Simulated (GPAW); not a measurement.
# GaP (F-43m) in GPAW: notebook

The runs below take GaP through band structure, equation of state, with PBE, BP86, r2SCAN, BLYP, BLYP+D4.

Program: GPAW 26.7.0. These are calculated values, not measurements. Logs are shortened: lines on timing, memory, paths and dates and some standing lists are left out, and cuts for length are marked. The log counts tension as positive stress, the text compression.

**Experimental background.**

“Stacking defects in GaP nanowires: Electronic structure and optical properties”, 2018, arxiv:1810.01194 quotes, for a bulk crystal of GaP at 10 K: band gap 2.34 eV (indirect).

From “Phosphorous dimerization in GaP at high pressure”, 2017, arxiv:1709.06667, for a bulk crystal of GaP: bulk modulus 87.5 ± 0.6 GPa.

How close the calculation comes is told below.

### 1 The crystal as given

The structure is cubic, space group F-43m (No. 216). The conventional cell has a = 5.451 Å, b = 5.451 Å, c = 5.451 Å, α = 90.00°, β = 90.00°, γ = 90.00°. Around Ga (site symmetry -43m) lie 4 P at 2.36 Å. P (site symmetry -43m) has 4 Ga at 2.36 Å as nearest neighbours.

### 2 Band structure, PBE

The input, run.py:

```python
from ase.dft.bandgap import bandgap
from ase.io import write
from ase.spacegroup import crystal
from gpaw import GPAW

# Ga 4a
# P 4c
atoms = crystal(['Ga', 'P'],
                basis=[[0.0, 0.0, 0.0],
                       [0.25, 0.25, 0.25]],
                spacegroup=216, setting=1,  # F-43m
                cellpar=[5.4505, 5.4505, 5.4505, 90.0, 90.0, 90.0],
                primitive_cell=True)

calc = GPAW(mode='lcao',
            h=0.16,
            basis='dzp',
            xc='PBE',
            kpts={'size': (8, 8, 8), 'gamma': True},
            occupations={'name': 'fermi-dirac', 'width': 0.05},
            convergence={'density': 1e-05, 'energy': 1e-05},
            maxiter=150,
            txt='gpaw.txt')
atoms.calc = calc
energy = atoms.get_potential_energy()
forces = atoms.get_forces()
calc.write('gs.gpw')
write('result.traj', atoms)
print(f'Energy: {energy:.6f} eV')
print('Forces (eV/A):')
print(forces.round(4))
print('Fermi level:', round(calc.get_fermi_level(), 4), 'eV')
print(f'Gap: {bandgap(calc)[0]:.4f} eV, direct: {bandgap(calc, direct=True)[0]:.4f} eV')

path = atoms.cell.bandpath('GXWKGLUWLK,UX', npoints=60, eps=1e-4)
bs_calc = calc.fixed_density(kpts=path, symmetry='off', txt='bands.txt')
bs = bs_calc.band_structure()
bs.write('bs.json')
print(f'Gap on the path: {bandgap(bs_calc)[0]:.4f} eV')
```

Potentials or basis: GPAW PAW data sets (gpaw-data 1.2.1), lcao:dzp.

The run is started by

```
OMP_NUM_THREADS=1 python run.py
```

gpaw.txt:

```text
__  _  _
 | _ |_)|_||  |
 |__||  | ||/\| - 26.7.0

Input parameters:
  mode=LCAO(),
  basis={'default': 'dzp'},
  convergence={'density': 1e-05, 'energy': 1e-05},
  h=0.16,
  kpts=MonkhorstPack(size=(8, 8, 8), gamma=True),
  maxiter=150,
  occupations=Occupations(name='fermi-dirac', width=0.05),
  xc=XC(name='PBE')

           P

       Ga

Atoms  # Å, Bohr magnetons
|   | symbol |        x |        y |        z |    initial magnetic moments |
|---|--------|----------|----------|----------|-----------------------------|
| 0 |     Ga | 0.000000 | 0.000000 | 0.000000 | ( 0.0000,  0.0000,  0.0000) |
| 1 |      P | 1.362625 | 1.362625 | 1.362625 | ( 0.0000,  0.0000,  0.0000) |

Unit cell  # Å
| periodic |        x |        y |        z |  lengths |    angles |
|----------|----------|----------|----------|----------|-----------|
|      yes | 0.000000 | 2.725250 | 2.725250 | 3.854086 | 60.000000 |
|      yes | 2.725250 | 0.000000 | 2.725250 | 3.854086 | 60.000000 |
|      yes | 2.725250 | 2.725250 | 0.000000 | 3.854086 | 60.000000 |

Number of symmetries: 24
Symmetry operations  # r_c * U_cc + t_c -> r_c
|    | kind |            matrix            |
|----|------|------------------------------|
|  0 |  E   |  1, 0, 0,  0, 1, 0,  0, 0, 1 |
|  1 |  σ   |  1, 0, 0,  0, 0, 1,  0, 1, 0 |
|  2 |  σ   |  1, 0,-1,  0, 1,-1,  0, 0,-1 |
|  3 |  C3  |  1, 0,-1,  0, 0,-1,  0, 1,-1 |
|  4 |  C3  |  1,-1, 0,  0,-1, 1,  0,-1, 0 |
|  5 |  σ   |  1,-1, 0,  0,-1, 0,  0,-1, 1 |
|  6 |  σ   |  0, 1, 0,  1, 0, 0,  0, 0, 1 |
|  7 |  C3  |  0, 1, 0,  0, 0, 1,  1, 0, 0 |
|  8 |  C2  |  0, 1,-1,  1, 0,-1,  0, 0,-1 |
|  9 |  S4  |  0, 1,-1,  0, 0,-1,  1, 0,-1 |
| 10 |  C3  |  0, 0, 1,  1, 0, 0,  0, 1, 0 |
| 11 |  σ   |  0, 0, 1,  0, 1, 0,  1, 0, 0 |
| 12 |  S4  |  0, 0,-1,  1, 0,-1,  0, 1,-1 |
| 13 |  C3  |  0, 0,-1,  0, 1,-1,  1, 0,-1 |
| 14 |  S4  |  0,-1, 1,  1,-1, 0,  0,-1, 0 |
| 15 |  C2  |  0,-1, 1,  0,-1, 0,  1,-1, 0 |
| 16 |  C3  |  0,-1, 0,  1,-1, 0,  0,-1, 1 |
| 17 |  S4  |  0,-1, 0,  0,-1, 1,  1,-1, 0 |
| 18 |  S4  | -1, 1, 0, -1, 0, 1, -1, 0, 0 |
| 19 |  C3  | -1, 1, 0, -1, 0, 0, -1, 0, 1 |
| 20 |  C3  | -1, 0, 1, -1, 1, 0, -1, 0, 0 |
| 21 |  S4  | -1, 0, 1, -1, 0, 0, -1, 1, 0 |
| 22 |  σ   | -1, 0, 0, -1, 1, 0, -1, 0, 1 |
| 23 |  C2  | -1, 0, 0, -1, 0, 1, -1, 1, 0 |

BZ-sampling:
  Number of BZ points: 512
  Number of IBZ points: 29

  Monkhorst-Pack size: [8, 8, 8]
  Monkhorst-Pack shift: [0.0625, 0.0625, 0.0625]

K-points  # in reciprocal-cell coordinates
|     |                                coordinates |     weight |
|-----|--------------------------------------------|------------|
|   0 | (  0.00000000,   0.00000000,   0.00000000) | 0.00195312 |
|   1 | (  0.12500000,   0.12500000,   0.00000000) | 0.01171875 |
|   2 | (  0.12500000,   0.12500000,   0.12500000) | 0.01562500 |
|   3 | (  0.25000000,   0.12500000,   0.12500000) | 0.02343750 |
|   4 | (  0.25000000,   0.25000000,   0.00000000) | 0.01171875 |
|   5 | (  0.25000000,   0.25000000,   0.12500000) | 0.04687500 |
|   6 | (  0.25000000,   0.25000000,   0.25000000) | 0.01562500 |
|   7 | (  0.37500000,   0.25000000,  -0.37500000) | 0.04687500 |
|   8 | (  0.37500000,   0.25000000,   0.12500000) | 0.04687500 |
|   9 | (  0.37500000,   0.25000000,   0.25000000) | 0.04687500 |
| ... |                                            |            |
|  28 | (  0.50000000,   0.50000000,   0.50000000) | 0.00781250 |

basis functions: 26
Spin-components: 1 (collinear spins)
Bands:           8
Projectors:      10
[... 227 lines left out ...]

    LCAO basis set for Ga:
      Name: dzp
      File: <dir>
      Number of radial functions: 5
      Number of spherical harmonics: 13
        l=0, rc=7.2656 Bohr: 4s-sz confined orbital
        l=1, rc=10.3438 Bohr: 4p-sz confined orbital
        l=0, rc=4.1406 Bohr: 4s-dz split-valence wave
        l=1, rc=6.0938 Bohr: 4p-dz split-valence wave
        l=2, rc=10.3438 Bohr: d-type Gaussian polarization
      Number of RI-basis functions 0

  P:
    name:    Phosphorus
    Z:       15.0
    valence: 5
    core:    10
    charge:  0.0  # [|e|]
    compensation charges:
      type: gauss
      rc: 0.30  # [Å]
      lmax: 2
    cutoffs:
      filter: 1.69  # [Å]
      core: 1.81  # [Å]
    projectors
    | kind |    occ | energy [eV] | rcut [Å] |
    |------|--------|-------------|----------|
    |   3s |  2.000 |     -13.968 |    0.953 |
    |   3p |  3.000 |      -5.506 |    0.953 |
    |    s |        |      13.244 |    0.953 |
    |    p |        |      21.705 |    0.953 |
    |    d |        |       0.000 |    0.953 |

    LCAO basis set for P:
      Name: dzp
      File: <dir>
      Number of radial functions: 5
      Number of spherical harmonics: 13
        l=0, rc=6.0938 Bohr: 3s-sz confined orbital
        l=1, rc=7.7031 Bohr: 3p-sz confined orbital
        l=0, rc=3.4375 Bohr: 3s-dz split-valence wave
        l=1, rc=4.4688 Bohr: 3p-dz split-valence wave
        l=2, rc=7.7031 Bohr: d-type Gaussian polarization
      Number of RI-basis functions 0

Reference energy: -62187.585188  # eV

eigensolver:
  <gpaw.new.lcao.eigensolver.LCAOEigensolver object>
density mixing:
  MSR1-Mixer
  Pratt-step length: 0.05
  Maximum mixing coefficient: 0.75
  Old densities: 10
  SVD Regularization: 0.005
  Good broyden scale: 1.0
  Trust region scale: 1.0
  Backstep threshold: 4.0
  History deletion threshold: 6.0
  Fourier metric: weight=20.0, sigma=0.015

occupation numbers:
  Fermi-Dirac:
    width: 0.0500  # eV

FastPoissonSolver using
    Stencil: 12*3+1=37 point O(h^6) finite-difference Laplacian
    FFT axes: [np.int64(0), np.int64(1), np.int64(2)]
    FST axes: []

xc functional:
  name: PBE with 2 nearest neighbor stencil
interpolation: tri-quintic # 5. degree polynomial

convergence criteria:
[... 6 lines left out ...]
|iter     | |      energy | eigst |  dens |
|---------|-|-------------|-------|-------|
|iter:   1| |   -8.848672 |      c|       |
|iter:   2| |   -8.830636 |      c| -0.94 |
|iter:   3| |   -8.767439 |      c| -0.97 |
|iter:   4| |   -8.768698 |      c| -1.60 |
|iter:   5| |   -8.768763 |      c| -2.13 |
|iter:   6| |   -8.768764c|      c| -3.47 |
|iter:   7| |   -8.768764c|      c| -4.01 |
|iter:   8| |   -8.768764c|      c| -4.68 |
|iter:   9| |   -8.768764c|      c| -6.51c|

Converged in 9 steps
Energy contributions relative to reference atoms: (reference = -62187.585188)

Energy contributions:
  Kinetic:          31.225340
  Coulomb:         -27.618999
  Zero:              0.055174
  External:          0.000000
  Xc:              -12.430279
  Entropy:          -0.000000
  Spinorbit:         0.000000
  ----------------------------
  Free energy:      -8.768764
  Extrapolated:     -8.768764

dipole moment: (-16.973493, -16.973493, -16.973493)  # |e|*Ang

Fermi level: 5.819
Eigenvalues  # (at kpt = [0.000, 0.000, 0.000])
| band index |      eig [eV] | occ [0-2] |
|------------|---------------|-----------|
|          0 |        -7.519 |     2.000 |
|          1 |         4.990 |     2.000 |
|          2 |         4.990 |     2.000 |
|          3 |         4.990 |     2.000 |
|          4 |         6.880 |     0.000 |
|          5 |         9.092 |     0.000 |
|          6 |         9.092 |     0.000 |
|          7 |         9.092 |     0.000 |

Gap: 1.720 eV
Transition (v -> c):
  (s=0, k=0, n=3, [0.00, 0.00, 0.00]) -> (s=0, k=24, n=4, [0.50, 0.50, 0.00])
Direct/indirect transitions are different
Direct gap: 1.890 eV
Transition at: (s=0, k=0, n=3, [0.00, 0.00, 0.00])

Forces  # eV/Ang
|       x |        y |        z |
|---------|----------|----------|
| 0.00000 |  0.00000 | -0.00000 |  # Ga   0
| 0.00000 | -0.00000 | -0.00000 |  # P    1

# Writing to gs.gpw (mode='')
```

stdout:

```text
Energy: -8.768764 eV
Forces (eV/A):
[[ 0.  0. -0.]
 [ 0. -0. -0.]]
Fermi level: 5.8189 eV
Gap: 1.7196 eV, direct: 1.8902 eV
Gap on the path: 1.6745 eV
```

bands.txt:

```text
convergence criteria:
- Maximum integral of absolute [eigenst]ate change: 4e-08 eV^2 / valence electron
maximum number of iterations: 150

SCF iterations
|iter     | |      energy | eigst |  dens |
|---------|-|-------------|-------|-------|
|iter:   1| |             |      c|       |
[... 60 lines left out ...]
         [0.44642857, 0.44642857, 0.60714286],
         [0.42857143, 0.42857143, 0.64285714],
         [0.41071429, 0.41071429, 0.67857143],
         [0.39285714, 0.39285714, 0.71428571],
         [0.375     , 0.375     , 0.75      ],
         [0.625     , 0.25      , 0.625     ],
         [0.59375   , 0.1875    , 0.59375   ],
         [0.5625    , 0.125     , 0.5625    ],
         [0.53125   , 0.0625    , 0.53125   ],
         [0.5       , 0.        , 0.5       ]])),
  maxiter=150,
  occupations=Occupations(name='fermi-dirac', width=0.05),
  symmetry=Symmetry(point_group=False, time_reversal=False),
  xc=XC(name='PBE')
```

Run time: 1.9 min. Hardware: 1 thread of Arm Neoverse V1, shared host; peak memory 0.19 GiB.

What came out:

```
Free energy             : -8.7688 eV
Band gap on the k mesh  : 1.72 eV, indirect (least direct gap 1.89 eV)
Band gap along the path : 1.67 eV, indirect (least direct gap 1.89 eV)
```

Levels at the corners of the path, in eV from the valence-band top:
```
point  band 2  band 3  band 4  band 5  band 6  band 7
    Γ    0.00    0.00    0.00    1.89    4.10    4.10
    X   -6.76   -2.70   -2.70    1.72    2.00   10.88
    W   -6.54   -3.61   -3.44    4.86    5.08    6.29
    K   -6.55   -3.97   -2.27    2.30    4.99    8.49
    Γ    0.00    0.00    0.00    1.89    4.10    4.10
    L   -6.65   -1.13   -1.13    1.75    5.06    5.06
    U   -6.55   -3.97   -2.27    2.30    4.99    8.49
    W   -6.54   -3.61   -3.44    4.86    5.08    6.29
    L   -6.65   -1.13   -1.13    1.75    5.06    5.06
    K   -6.55   -3.97   -2.27    2.30    4.99    8.49
    U   -6.55   -3.97   -2.27    2.30    4.99    8.49
    X   -6.76   -2.70   -2.70    1.72    2.00   10.88
```

Caveat: the real-space grid adds noise to forces; the basis of atomic orbitals isn't converged, which shifts pressures, moduli and gaps.

### 3 Equation of state, BP86

The input, run.py:

```python
from ase import Atoms
from ase.eos import EquationOfState
from ase.io import Trajectory
from ase.units import GPa
from gpaw import GPAW, PW, setup_paths

setup_paths.insert(0, '.')

atoms = Atoms(['Ga', 'P'],
              cell=[[0.0, 2.72525, 2.72525],
                    [2.72525, 0.0, 2.72525],
                    [2.72525, 2.72525, 0.0]],
              scaled_positions=[[0.0, 0.0, 0.0],
                                [0.75, 0.75, 0.75]],
              pbc=True)

traj = Trajectory('eos.traj', 'w')
volumes, energies = [], []
for x in [0.94, 0.96, 0.98, 1.0, 1.02, 1.04, 1.06]:
    a = atoms.copy()
    a.set_cell(atoms.cell * x**(1 / 3), scale_atoms=True)
    calc = GPAW(mode=PW(600),
                xc='GGA_X_B88+GGA_C_P86',
                kpts={'size': (8, 8, 8), 'gamma': True},
                occupations={'name': 'fermi-dirac', 'width': 0.05},
                nbands=11,
                convergence={'density': 1e-05, 'energy': 1e-05},
                maxiter=150,
                txt=f'eos-{x:.2f}.txt')
    a.calc = calc
    energies.append(a.get_potential_energy(force_consistent=True))
    volumes.append(a.get_volume())
    p = -a.get_stress()[:3].mean() / GPa
    calc.write(f'eos-{x:.2f}.gpw')
    traj.write(a)
    print(f'{x:.2f} {volumes[-1]:10.4f} A^3 {energies[-1]:14.6f} eV {p:9.3f} GPa', flush=True)

v0, e0, B = EquationOfState(volumes, energies, eos='birchmurnaghan').fit()
print(f'V0 = {v0:.4f} A^3, E0 = {e0:.6f} eV, B0 = {B / GPa:.2f} GPa')
```

Potentials or basis: PAW data sets generated in the run's folder for this functional, pw.

The run is started by

```
gpaw-setup -f GGA_X_B88+GGA_C_P86 Ga P
OMP_NUM_THREADS=1 python run.py
```

Run time: 71 s. Hardware: 1 thread of Arm Neoverse V1, shared host; peak memory 0.21 GiB.

Results (log left out):

```yaml
Equilibrium_volume: "21.39 Å³/atom (rough: see the caveat)"
Bulk_modulus: 77 GPa (rough)
```

Energy against volume, from the lowest point:
```tsv
volume (Å³/atom)	energy (meV/atom)
19.026	78.57
19.431	51.88
19.836	31.41
20.240	16.53
20.645	6.67
21.050	1.31
21.455	0.00
```

Caveat: the data sets keep Ga 3d, Li 1s and Be 1s frozen, and some such compounds lay over 1.5 % in volume off other programs; the minimum lies near or beyond the end of the volumes run.

### 4 Equation of state, r2SCAN

run.py, as its differences from that of step 3:

```diff
@@ -1,16 +1,7 @@
-from ase import Atoms
 from ase.eos import EquationOfState
-from ase.io import Trajectory
+from ase.io import Trajectory, read
 from ase.units import GPa
-from gpaw import GPAW, PW, setup_paths
+from gpaw import GPAW, PW
 
-setup_paths.insert(0, '.')
-
-atoms = Atoms(['Ga', 'P'],
-              cell=[[0.0, 2.72525, 2.72525],
-                    [2.72525, 0.0, 2.72525],
-                    [2.72525, 2.72525, 0.0]],
-              scaled_positions=[[0.0, 0.0, 0.0],
-                                [0.75, 0.75, 0.75]],
-              pbc=True)
+atoms = read('GaP.cif')
 
@@ -22,3 +13,3 @@
     calc = GPAW(mode=PW(600),
-                xc='GGA_X_B88+GGA_C_P86',
+                xc='MGGA_X_R2SCAN+MGGA_C_R2SCAN',
                 kpts={'size': (8, 8, 8), 'gamma': True},
```

The input, GaP.cif:

```cif
data_GaP
_cell_length_a 3.85408551
_cell_length_b 3.85408551
_cell_length_c 3.85408551
_cell_angle_alpha 60.00000000
_cell_angle_beta 60.00000000
_cell_angle_gamma 60.00000000
_space_group_name_H-M_alt 'P1'
_space_group_name_Hall 'P 1'
_space_group_IT_number 1
loop_
_space_group_symop_operation_xyz
'x,y,z'
loop_
_atom_site_label
_atom_site_type_symbol
_atom_site_symmetry_multiplicity
_atom_site_Wyckoff_symbol
_atom_site_fract_x
_atom_site_fract_y
_atom_site_fract_z
_atom_site_occupancy
Ga1 Ga 1 a 0.0000000000 0.0000000000 0.0000000000 1
P1 P 1 a 0.7500000000 0.7500000000 0.7500000000 1
```

Potentials or basis: GPAW PAW data sets (gpaw-data 1.2.1), pw.

The run is started by

```
OMP_NUM_THREADS=1 python run.py
```

Run time: 5.7 min. Hardware: 1 thread of Arm Neoverse V1, shared host; peak memory 0.55 GiB.

Results (log left out):

- Equilibrium volume: 20.56 Å³/atom (rough: see the caveat)
- Bulk modulus: 91 GPa (rough)

Energy against volume, from the lowest point:
```tsv
volume (Å³/atom)	energy (meV/atom)
19.026	37.30
19.431	19.39
19.836	7.62
20.240	1.35
20.645	0.00
21.050	3.05
21.455	10.05
```

Caveat: the data sets keep Ga 3d, Li 1s and Be 1s frozen, and some such compounds lay over 1.5 % in volume off other programs; the PAW data sets were made with another functional, which shifts forces and pressure a little.

(Continued in part 2 of 2.)
